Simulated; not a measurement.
Crystal: CaSi2.

```
Ca Si
1.0
     4.10271    0.00000    0.00000
    -2.05135    3.55305    0.00000
     0.00000    0.00000    4.21125
Ca Si
1 2
Direct
  0.00000 0.00000 0.00000
  0.66667 0.33333 0.50000
  0.33333 0.66667 0.50000
```

Measurements of this composition are mostly on another form, of space group No. 166.

```yaml
Program: an electronic-structure code
Task: single point
Functional: PBE
Potentials_or_basis: built-in PAW
Cutoff: "420 eV (not typed: the program's choice for these potentials)"
k_mesh: 8 × 8 × 6
Occupations: fermi-dirac, width 0.05 eV
Spin: no spin polarisation
```

On this cell: pressure 0.1 GPa; largest force under 0.003 eV/Å; band gap on the k mesh none (metal or under the smearing width).

The same run follows on a disturbed copy (atoms moved at random, drawn with an rms of 0.05 Å):

```
Ca Si
1.0
     4.10271    0.00000    0.00000
    -2.05135    3.55305    0.00000
     0.00000    0.00000    4.21125
Ca Si
1 2
Direct
  0.99712 0.00089 0.01401
  0.66824 0.34197 0.50260
  0.33205 0.67055 0.49934
```

What does the disturbed cell give?

The energy (extrapolated to zero smearing) moves by +3.3 meV/atom; pressure 0.2 GPa; largest force 0.301 eV/Å; band gap on the k mesh none (metal or under the smearing width).

Forces on the atoms (eV/Å):
```
Ca   0.004  0.061 -0.295
Si  -0.020 -0.176  0.141
Si   0.016  0.115  0.154
```

Stress tensor (GPa, compression positive):
```
 0.19  0.04  0.00
 0.04 -0.39 -0.04
 0.00 -0.04  0.68
```

Run times: of two timed runs behind this (PBE single point; inputs of 3 atoms), the shorter took 3 s of wall time and the longer 8.5 s, on 2 threads of Intel Xeon at 2.7 GHz. Launch command: `dft run input.yaml --threads 2 --pin off --max-ram 5120MiB --backend cpu --events-out ev --progress --plain --runs-dir out`. The hosts were shared with other jobs. The program was a development build.
